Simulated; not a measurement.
## NbB2: relaxation of cell and atoms with PBE

The system is NbB2.

```
Nb B
1.0
     3.08600    0.00000    0.00000
    -1.54300    2.67255    0.00000
     0.00000    0.00000    3.30600
Nb B
1 2
Direct
  0.00000 0.00000 0.00000
  0.66667 0.33333 0.50000
  0.33333 0.66667 0.50000
```

* Program: an electronic-structure code
* Task: relaxation of cell and atoms
* Functional: PBE
* Potentials or basis: built-in PAW
* Cutoff: 420 eV (not typed: the program's choice for these potentials)
* k mesh: 10 × 10 × 8
* Occupations: fermi-dirac, width 0.05 eV
* Spin: no spin polarisation

* Relaxed volume: 9.28 Å³/atom
* Relaxed cell: a = 3.108 Å, b = 3.108 Å, c = 3.328 Å, α = 90.00°, β = 90.00°, γ = 120.00°
* Space group after relaxing (to 0.05 Å): P6/mmm (No. 191)
* Energy gained by relaxing: 3.8 meV/atom
* Ionic steps: 7
* Pressure after relaxing: 0.0 GPa
* Band gap on the k mesh: none (metal or under the smearing width)

Step by step:
```
step  energy change (eV)  largest force (eV/Å)  volume (Å³)
   1              0.0000                0.0000        27.27
   2             -0.0099                0.0000        27.93
   3             -0.0106                0.0000        27.85
   4             -0.0106                0.0000        27.84
   5             -0.0114                0.0000        27.84
   6             -0.0114                0.0000        27.85
   7             -0.0114                0.0000        27.85
```

Final structure:
```
CELL_PARAMETERS angstrom
3.10831 0.00000 0.00000
-1.55415 2.69187 0.00000
0.00000 0.00000 3.32837
ATOMIC_POSITIONS crystal
Nb 0.00000 0.00000 0.00000
B 0.66667 0.33333 0.50000
B 0.33333 0.66667 0.50000
```

Levels at points of the mesh, in eV from the Fermi level:
| k point | band 7 | band 8 | band 9 | band 10 | band 11 | band 12 |
| --- | --- | --- | --- | --- | --- | --- |
| (0.00, 0.00, 0.00) | -4.24 | -4.20 | -3.13 | 1.26 | 1.26 | 3.11 |
| (0.00, 0.00, -0.50) | -1.92 | -1.92 | -1.70 | -1.70 | -1.12 | -1.12 |
| (0.00, -0.50, 0.00) | -5.14 | -4.37 | -4.19 | 0.35 | 1.75 | 2.56 |
| (0.00, -0.50, -0.50) | -6.16 | -5.71 | -3.38 | 2.12 | 2.93 | 3.54 |

Run time: 4.4 s on 2 threads of Intel(R) Xeon(R) Platinum 8488C (Sapphire Rapids), on a shared host, peak memory 0.4 GiB.

Caveat: the plane-wave basis is chosen anew once the cell has moved, so the energies of steps on either side of that aren't comparable. PBE usually gives volumes a little too large and moduli too small.
